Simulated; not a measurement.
Input and command of a calculation (plane waves; scalar-relativistic PAW potentials unless the input names others):

```yaml
crystal:
  lattice:
    - [-1.940089479, 1.940089479, 6.4401981774]
    - [1.940089479, -1.940089479, 6.4401981774]
    - [1.940089479, 1.940089479, -6.4401981774]
  atoms:
    - { symbol: Sr, position: [0.3523640711, 0.3523640711, 0.0] }
    - { symbol: Sr, position: [0.6476359289, 0.6476359289, 0.0] }
    - { symbol: Ru, position: [0.0, 0.0, 0.0], spin: 0.46 }
    - { symbol: O, position: [0.5, 0.0, 0.5] }
    - { symbol: O, position: [0.0, 0.5, 0.5] }
    - { symbol: O, position: [0.1625339575, 0.1625339575, 0.0] }
    - { symbol: O, position: [0.8374660425, 0.8374660425, 0.0] }
basis:
  ecutwfc: 420
kpoints:
  mp_grid: { grid: [14, 14, 14] }
hamiltonian:
  xc: pbe
scf:
  occupations: { method: gaussian, width: 0.1 }
  n_extra_bands: 8
output:
  forces: true
  eigenvalues: true
  stress: true
magnetization:
  spin_polarized: true
```

```bash
dft run input.yaml --threads 2 --pin off --max-ram 5120MiB --backend cpu --events-out ev --progress --plain --runs-dir out
```

Abridged log:
```
scf.n_extra_bands = 8 over 30 filled bands (N_el = 60.0): the run solves 38 bands
Pseudopotentials: kind: paw
Pseudopotential: Sr, paw, valence charge 10, recommended cutoff 420 eV (normal)
Pseudopotential: Ru, paw, valence charge 16, recommended cutoff 420 eV (normal)
Pseudopotential: O, paw, valence charge 6, recommended cutoff 420 eV (normal)
Functional definition: PBE
Crystal: 7 atoms, lattice volume = 96.962 Å³
Basis set: ecut = 420 eV, 1929 PW (Γ), FFT grids on a1+a3, a2+a3, a3, exchange–correlation on 54×54×96 points (8 copies of the dense FFT grid, shifted against one another)
Bands: 38, of which v1, the nominal top of the filled ones, is band 30 counted from 1 (29 counted from 0)
Symmetry: 16 space group operations
Space group: I4/mmm (ITA 139), of the structure as read, at distance tolerance 4.6e-5 Å
Magnetic group: BNS 139.531 (UNI 1191), of the structure as read, at distance tolerance 4.6e-5 Å
k-points: 244 of 2744
Initial density: superposition of atomic densities (chi_scale 0.1, normalization cell, long waves kept (reshape's long-wave potential 0.30 eV rms))
Starting moments: Σ|m| = 0.46 μB on 1 of 7 sites
Initial wavefunctions: pseudopotential atomic-orbital guess
Functional: x = pbe(κ = 0.804, μ = 0.21951497), c = pbe(β = 0.06672455)
SCF iter   1: F=—  HF=-15246.948838 eV  |F-HF|=—  |Δ(HF+E_count)|=         —  Δρ=7.38e-2 (↑7.38e-2 ↓6.32e-2) dr2=4.87e1  dr2_m=3.56e-2  M=0.109 μB ∫|m|=0.158 μB  β_m=0.30  ethr=3.10e-3  ⟨swp⟩=9.7  Hψ=97481  notcnv=0
Mixer restart at iter 1: flushing history
spin=Collinear: Kerker preconditioning applied to the charge; magnetization (m = ρ↑ − ρ↓) channel mixes plain (no charge-response kernel on spin).
SCF iter   2: F=—  HF=-15245.420292 eV  |F-HF|=—  |Δ(HF+E_count)|=    1.53e0  Δρ=4.38e-2 (↑4.38e-2 ↓3.70e-2) dr2=1.95e1  dr2_m=1.82e-2  M=0.123 μB ∫|m|=0.143 μB  β_m=0.50  ethr=3.10e-3  ⟨swp⟩=3.0  Hψ=42034  notcnv=0  defer=1098
SCF iter   3: F=—  HF=-15242.240998 eV  |F-HF|=—  |Δ(HF+E_count)|=    3.18e0  Δρ=1.51e-2 (↑1.51e-2 ↓1.47e-2) dr2=2.78e0  dr2_m=2.54e-3  M=0.093 μB ∫|m|=0.101 μB  β_m=0.70  ethr=3.10e-3  ⟨swp⟩=4.5  Hψ=48353  notcnv=0  defer=1254
SCF iter   4: F=—  HF=-15241.707257 eV  |F-HF|=—  |Δ(HF+E_count)|=   5.34e-1  Δρ=1.26e-2 (↑1.26e-2 ↓1.26e-2) dr2=5.88e-1  dr2_m=8.95e-5  M=0.060 μB ∫|m|=0.063 μB  β_m=0.65  ethr=3.10e-3  ⟨swp⟩=4.2  Hψ=40858  notcnv=0  defer=1447
SCF iter   5: F=—  HF=-15241.652950 eV  |F-HF|=—  |Δ(HF+E_count)|=   5.43e-2  Δρ=5.44e-3 (↑5.44e-3 ↓5.15e-3) dr2=1.34e-1  dr2_m=8.56e-5  M=0.045 μB ∫|m|=0.048 μB  β_m=0.82  ethr=9.80e-4  ⟨swp⟩=2.3  Hψ=29606  notcnv=0  defer=1427
SCF iter   6: F=—  HF=-15241.636491 eV  |F-HF|=—  |Δ(HF+E_count)|=   1.65e-2  Δρ=1.78e-3 (↑1.78e-3 ↓1.78e-3) dr2=3.51e-2  dr2_m=4.53e-6  M=0.050 μB ∫|m|=0.052 μB  β_m=0.91  ethr=2.24e-4  ⟨swp⟩=2.1  Hψ=28359  notcnv=0  defer=1423
SCF iter   7: F=—  HF=-15241.634831 eV  |F-HF|=—  |Δ(HF+E_count)|=   1.66e-3  Δρ=1.12e-3 (↑1.01e-3 ↓1.12e-3) dr2=9.43e-3  dr2_m=1.03e-5  M=0.054 μB ∫|m|=0.056 μB  β_m=0.91  ethr=5.85e-5  ⟨swp⟩=2.6  Hψ=30122  notcnv=0  defer=1399
SCF iter   8: F=—  HF=-15241.634472 eV  |F-HF|=—  |Δ(HF+E_count)|=   3.59e-4  Δρ=7.51e-4 (↑6.31e-4 ↓7.51e-4) dr2=2.86e-3  dr2_m=2.30e-5  M=0.062 μB ∫|m|=0.063 μB  β_m=0.88  ethr=1.57e-5  ⟨swp⟩=2.1  Hψ=24313  notcnv=0  defer=1386
   ...
SCF iter  16: F=-15241.635490 eV  HF=-15241.635494 eV  |F-HF|=3.91e-6  |Δ(HF+E_count)|=   1.65e-4  Δρ=2.04e-4 (↑1.92e-4 ↓2.04e-4) dr2=6.31e-6  dr2_m=3.12e-5  M=0.297 μB ∫|m|=0.306 μB  β_m=1.00  ethr=1.88e-9  ⟨swp⟩=4.1  Hψ=57355  notcnv=0  defer=1387
SCF iter  17: F=-15241.635414 eV  HF=-15241.635419 eV  |F-HF|=5.22e-6  |Δ(HF+E_count)|=   7.42e-5  Δρ=3.93e-4 (↑3.93e-4 ↓3.72e-4) dr2=7.33e-6  dr2_m=1.27e-4  M=0.428 μB ∫|m|=0.441 μB  β_m=1.00  ethr=1.88e-9  ⟨swp⟩=4.5  Hψ=64230  notcnv=0  defer=1388  recentre
SCF iter  18: F=-15241.635505 eV  HF=-15241.635509 eV  |F-HF|=3.82e-6  |Δ(HF+E_count)|=   8.93e-5  Δρ=1.34e-4 (↑1.26e-4 ↓1.34e-4) dr2=3.56e-6  dr2_m=1.40e-5  M=0.313 μB ∫|m|=0.322 μB  β_m=0.90  ethr=1.88e-9  ⟨swp⟩=4.1  Hψ=64586  notcnv=0  defer=1387
SCF iter  19: F=-15241.635516 eV  HF=-15241.635517 eV  |F-HF|=4.97e-7  |Δ(HF+E_count)|=   8.42e-6  Δρ=7.74e-5 (↑7.57e-5 ↓7.74e-5) dr2=2.49e-7  dr2_m=5.17e-6  M=0.327 μB ∫|m|=0.337 μB  β_m=0.83  ethr=1.88e-9  ⟨swp⟩=3.1  Hψ=48211  notcnv=0  defer=1387
SCF iter  20: F=-15241.635521 eV  HF=-15241.635521 eV  |F-HF|=3.67e-8  |Δ(HF+E_count)|=   4.26e-6  Δρ=2.86e-5 (↑2.82e-5 ↓2.86e-5) dr2=1.94e-8  dr2_m=7.14e-7  M=0.353 μB ∫|m|=0.364 μB  β_m=0.82  ethr=4.15e-10  ⟨swp⟩=4.0  Hψ=52868  notcnv=0  defer=1388
SCF iter  21: F=-15241.635522 eV  HF=-15241.635522 eV  |F-HF|=1.33e-8  |Δ(HF+E_count)|=   6.12e-7  Δρ=1.80e-6 (↑1.51e-6 ↓1.80e-6) dr2=1.74e-8  dr2_m=9.11e-10  M=0.346 μB ∫|m|=0.357 μB  β_m=0.90  ethr=3.23e-11  ⟨swp⟩=4.0  Hψ=52241  notcnv=0  defer=1389
SCF iter  22: F=-15241.635522 eV  HF=-15241.635522 eV  |F-HF|=3.25e-9  |Δ(HF+E_count)|=   1.78e-9  Δρ=1.07e-6 (↑1.07e-6 ↓6.41e-7) dr2=4.12e-9  dr2_m=2.93e-10  M=0.347 μB ∫|m|=0.357 μB  β_m=0.95  ethr=2.90e-11  ⟨swp⟩=11.7  Hψ=86934  notcnv=0
SCF iter  23: F=-15241.635522 eV  HF=-15241.635522 eV  |F-HF|=1.64e-10  |Δ(HF+E_count)|=  1.82e-10  Δρ=3.06e-7 (↑2.30e-7 ↓3.06e-7) dr2=3.04e-10  dr2_m=4.04e-11  M=0.347 μB ∫|m|=0.357 μB  ethr=6.87e-12  ⟨swp⟩=3.0  Hψ=49493  notcnv=0
SCF 1 converged in 23 iterations: F = -15241.635522 eV  dr2 = 3.04e-10
at 4 of the mixer's solves, the last at iteration 15, it left a direction of its history that read negative out of its fit and stepped the other way along it
SCF converged after 23 iterations
Magnetization: 0.3468 μB (30.1734 up, 29.8266 down)
Absolute magnetization: 0.3576 μB (∫|ρ↑−ρ↓|, with the PAW one-centre terms)
Spin contamination: 0.0015 ħ² per cell (⟨S²⟩ above its minimum at these occupations)
Per-site moments (μB) at R_I (Å): [(0.00046465, 1.00859843), (0.00046465, 1.00859843), (0.18202401, 0.80028691), (0.04270324, 0.80028691), (0.04270324, 0.80028691), (0.00025702, 0.86356948), (0.00025702, 0.86356948)]
Free energy (F): -15241.635522 eV
Harris-Foulkes:  -15241.635522 eV  (|F-HF|=1.64e-10)
Internal energy: -15241.618232 eV  (E = F + TS)
E sigma→0 (E₀):  -15241.626877 eV
Entropy (-TS):   -0.017290 eV (-2.470 meV/atom)
Fermi energy:    11.250586 eV
--- Forces (eV/Å), atoms counted from 1 ---
  atom   1  Sr     0.00000000     0.00000000    -0.00037705
  atom   2  Sr     0.00000000     0.00000000     0.00037705
  atom   3  Ru     0.00000000     0.00000000     0.00000000
  atom   4  O      0.00000000     0.00000000     0.00000000
  atom   5  O      0.00000000     0.00000000     0.00000000
  atom   6  O      0.00000000     0.00000000     0.00001042
  atom   7  O      0.00000000     0.00000000    -0.00001042
--- Stress (GPa, compression-positive) ---
        0.008417       0.000000       0.000000
        0.000000       0.008417       0.000000
        0.000000       0.000000       0.011193
  P = ⅓ Tr σ = 0.0093 GPa (0.093 kbar)
```

Apart from outputs and the relaxation, which only the reference makes, the input differs from a reference run on usual settings in scf.n_extra_bands: not typed → 8. The reference, at the same geometry, ended its own course with pressure 0.01 GPa, largest force 0.000 eV/Å, no gap on the mesh. This run converged in 23 SCF iterations with an energy at zero smearing within 0.01 meV/atom of the reference's, pressure 0.01 GPa, largest force 0.000 eV/Å, no gap on the mesh.

Time: 2.7 min on 2 threads of Arm Neoverse V1, with other jobs on the host, peak memory 1.3 GiB.